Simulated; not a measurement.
A plane-wave DFT run (scalar-relativistic PAW potentials unless the input names others): input and command.

```yaml
crystal:
  lattice:
    - [1.66829629, 0.0, 0.0]
    - [0.0, 1.66829629, 0.0]
    - [0.0, 0.0, 1.66829629]
  atoms:
    - { symbol: Hf, position: [0.0, 0.0, 0.0] }
    - { symbol: Co, position: [0.5, 0.5, 0.5] }
basis:
  ecutwfc: 420
kpoints:
  mp_grid: { grid: [14, 14, 14] }
hamiltonian:
  xc: pbe
scf:
  occupations: { method: gaussian, width: 0.1 }
  max_iter: 50
output:
  forces: true
  eigenvalues: true
  stress: true
```

```bash
dft run input.yaml --threads 1 --pin off --max-ram 2560MiB --backend cpu --events-out ev --progress --plain --runs-dir out
```

Abridged log:
```
Basis set: ecut = 420 eV, 81 PW (Γ), exchange–correlation on 24×24×24 points (8 copies of the dense FFT grid, shifted against one another)
Bands: 26, of which v1, the nominal top of the filled ones, is band 22 counted from 1 (21 counted from 0)
Symmetry: 48 space group operations
k-points: 120 of 2744
SCF iter   1: F=—  HF=-20697.491061 eV  |F-HF|=—  |Δ(HF+E_count)|=         —  Δρ=5.03e0  dr2=5.73e2  ethr=1.77e-3  ⟨swp⟩=1.0  Hψ=10859  notcnv=0
SCF iter   2: F=—  HF=-20564.312172 eV  |F-HF|=—  |Δ(HF+E_count)|=    1.33e2  Δρ=3.20e0  dr2=7.69e1  ethr=1.77e-3  ⟨swp⟩=16.2  Hψ=27884  notcnv=0  defer=101
SCF iter   3: F=—  HF=-20568.121427 eV  |F-HF|=—  |Δ(HF+E_count)|=    3.81e0  Δρ=1.24e0  dr2=1.71e1  ethr=1.77e-3  ⟨swp⟩=10.5  Hψ=20184  notcnv=0  defer=69
SCF iter   4: F=—  HF=-20582.046366 eV  |F-HF|=—  |Δ(HF+E_count)|=    1.39e1  Δρ=2.60e-1  dr2=1.22e0  ethr=1.77e-3  ⟨swp⟩=9.8  Hψ=18575  notcnv=0  defer=71
SCF iter   5: F=—  HF=-20584.029602 eV  |F-HF|=—  |Δ(HF+E_count)|=    1.98e0  Δρ=1.27e-1  dr2=3.62e-1  ethr=1.77e-3  ⟨swp⟩=6.3  Hψ=13142  notcnv=0  defer=80
SCF iter   6: F=—  HF=-20583.923182 eV  |F-HF|=—  |Δ(HF+E_count)|=   1.06e-1  Δρ=2.43e-2  dr2=1.12e-2  ethr=8.42e-4  ⟨swp⟩=6.1  Hψ=10555  notcnv=0  defer=65
SCF iter   7: F=—  HF=-20583.922860 eV  |F-HF|=—  |Δ(HF+E_count)|=   3.22e-4  Δρ=7.80e-3  dr2=1.01e-3  ethr=2.62e-5  ⟨swp⟩=4.5  Hψ=10016  notcnv=0  defer=49
SCF iter   8: F=—  HF=-20583.924174 eV  |F-HF|=—  |Δ(HF+E_count)|=   1.31e-3  Δρ=7.69e-4  dr2=3.54e-6  ethr=2.34e-6  ⟨swp⟩=4.6  Hψ=10308  notcnv=0  defer=49
SCF iter   9: F=—  HF=-20583.923961 eV  |F-HF|=—  |Δ(HF+E_count)|=   2.13e-4  Δρ=2.97e-4  dr2=1.06e-6  ethr=8.24e-9  ⟨swp⟩=6.8  Hψ=14751  notcnv=0  defer=49
SCF iter  10: F=-20583.923961 eV  HF=-20583.923961 eV  |F-HF|=6.88e-10  |Δ(HF+E_count)|=   2.87e-7  Δρ=1.95e-5  dr2=5.37e-9  ethr=2.33e-10  ⟨swp⟩=22.6  Hψ=45242  notcnv=0
Error: refused after 10 iterations: one_centre_occupation = 2.36e0 (threshold 2.00e0); read on the Co atom at site 1 (counted from 0), in its partial waves of l = 1. The loop had accepted its state. The figure is how many electrons the atom's PAW partial-wave expansion lays in one spin orbital inside its sphere. Of a state that the partial waves describe, at an atom whose sphere does not reach far into another's, it is at most what a level can hold: about one, and more with the corrected tetrahedra; the threshold leaves room over one. Most likely the run has filled a ghost state, a level that  ...
```

Problem. The run was meant for a cell not far from equilibrium. What should be changed?

Solution. The fault is a lattice far too small (lattice vectors times 0.529). Setting it back cures it. The SCF loop closed, but the program refused the state that it reached. A reference run of the cell with lattice vectors 3.1526 0.0000 0.0000; 0.0000 3.1526 0.0000; 0.0000 0.0000 3.1526 Å and the atoms in their places converged, and the end of its own relaxation has pressure 0.00 GPa, largest force 0.000 eV/Å, no gap on the mesh.

It took 4 s on 1 thread of Arm Neoverse V2 (shared host), peak memory 0.28 GiB.